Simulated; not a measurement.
How much do the gradients of ZrO2 depend on the method?

Cell: a computed structure from the Materials Project (it need not be an observed phase).

Space group Pbca (No. 61); a = 5.0981, b = 10.0931, c = 5.2714 Å.

```csv
site,Wyckoff,site symmetry,x,y,z
Zr,8c,1,0.7531,0.3845,0.9659
O9,8c,1,0.6278,0.2899,0.6253
O17,8c,1,0.9975,0.4776,0.2612
```

One atom of each set is listed.

First run. The numbers come from a DFT calculation (PBE, plane waves and PAW, scalar-relativistic, 420 eV cutoff, Γ-centred 5×3×4 k-points, Fermi–Dirac smearing 0.02 eV).

| site | V_zz (10²¹ V/m²) | η |
| --- | --- | --- |
| Zr | 5.01 | 0.15 |
| O9 | -2.53 | 0.57 |
| O17 | -1.30 | 0.88 |

Second run. The same atoms and settings, except that the functional is r2SCAN and the cutoff is 500 eV.

**Question.** Given the first result, estimate the second.

**Answer.** 

```tsv
site	V_zz	η	change of V_zz
Zr	5.06	0.16	+0.05
O9	-2.61	0.59	-0.08
O17	-1.38	0.83	-0.08
```

The largest change of V_zz is on O17, from -1.30 to -1.38. In per cent, |V_zz| changes by +1 on Zr, +3 to +7 on O (all sites that start above 0.5).

Without spin–orbit coupling (the program notes it for Zr) the gradients can shift by some per cent, and by up to a factor of two, as the program warns.

Run times: of two timed runs behind this (inputs of 24 atoms), the shorter took 74 s of wall time and the longer 2.3 min, on one thread of Arm Neoverse V1. Launch command: `dft run input.yaml --threads 1 --pin off --max-ram 2560MiB --backend cpu --events-out ev --progress --plain --runs-dir out`. The hosts were shared with other jobs. The program was a development build.
